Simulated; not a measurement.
**EuSe: equation of state**

One table from this session's results is given with a row withheld; the runs are named, their logs left out.

The COD entry's cell or inner coordinates are ideal or old and differ from later refinements, so a difference from it is no clean test against experiment.

Program: an electronic-structure code. Level of theory: DFT PBE, scalar-relativistic. These are calculated values, not measurements.

## Starting point

The structure is cubic, space group Fm-3m (No. 225). The conventional cell has a = 6.178 Å, b = 6.178 Å, c = 6.178 Å, α = 90.00°, β = 90.00°, γ = 90.00°. Around Eu (site symmetry m-3m) lie 6 Se at 3.09 Å. Se (site symmetry m-3m) has 6 Eu at 3.09 Å as nearest neighbours.

Coordinates:

```xyz
2
Lattice="0.0000 3.0890 3.0890 3.0890 0.0000 3.0890 3.0890 3.0890 0.0000" Properties=species:S:1:pos:R:3 pbc="T T T"
Eu    0.0000    0.0000    0.0000
Se    3.0890    3.0890    3.0890
```

Structure: COD 1537358, as refined from experiment and not relaxed.

Atoms are numbered in the order of the input: Eu1, Se2.

The first run:

File input.yaml:

```yaml
crystal:
  lattice:
    - [0.0, 3.047251639, 3.047251639]
    - [3.047251639, 0.0, 3.047251639]
    - [3.047251639, 3.047251639, 0.0]
  atoms:
    - { symbol: Eu, position: [0.0, 0.0, 0.0], spin: 7.0 }
    - { symbol: Se, position: [0.5, 0.5, 0.5] }
magnetization:
  spin_polarized: true
kpoints:
  mp_grid: { grid: [12, 12, 12] }
scf:
  occupations: { method: fermi_dirac, width: 0.08 }
hamiltonian:
  xc: pbe
  pseudopotentials: { kind: all_electron, lapw: { basis_error: 0.0005 } }
output:
  forces: true
  stress: true
  eigenvalues: true
```

Command:

```
> dft run input.yaml --threads 1 --pin off --max-ram 3072MiB --backend cpu --events-out ev --progress --plain --runs-dir out
```

Among the steps run: Volume × 0.96, LAPW; Volume × 0.96, PAW; Volume × 0.96, crystal datasets; Volume × 0.98, LAPW; Volume × 0.98, PAW; Volume × 1.02, LAPW; Volume × 1.02, PAW; Volume × 1.04, LAPW; Volume × 1.04, PAW; Volume × 1.04, crystal datasets.

One of the session's tables, all rows but one given; the rest of the session is left out.

It belongs to the step «The equation of state». 

```
          method  volume (Å³/atom)  pressure (GPa)  moment Eu1 (μB)
            LAPW            28.296            0.34             6.88
            LAPW            28.885           -0.54             6.89
            LAPW            29.475           -1.33             6.90
            LAPW            30.064           -2.04             6.91
            LAPW            30.654           -2.68             6.92
             PAW            28.296            0.25             6.77
             PAW            28.885           -0.63             6.78
             PAW            29.475           -1.42             6.80
             PAW            30.064               ?                ?
             PAW            30.654           -2.75             6.82
crystal datasets            28.296            0.34             6.77
crystal datasets            29.475           -1.33             6.80
crystal datasets            30.654           -2.68             6.82
```

**Question.** Estimate the row for PAW, 30.064.

**Answer.** pressure (GPa): -2.12; moment Eu1 (μB): 6.81. In the column «pressure (GPa)» it lies between crystal datasets, 30.654 (-2.68) and LAPW, 30.064 (-2.04).

To keep in mind: No U acts on the open f shell, so these are results of the method and may differ from the real material's. Warnings in the runs' records: gradients without spin orbit, crystal datasets made.

Run times: 13 timed runs behind this (inputs of 2 atoms) took 24 s to 2.3 min of wall time each (median 41 s), on one thread of Arm Neoverse V1. The hosts were shared with other jobs. The program was a development build.
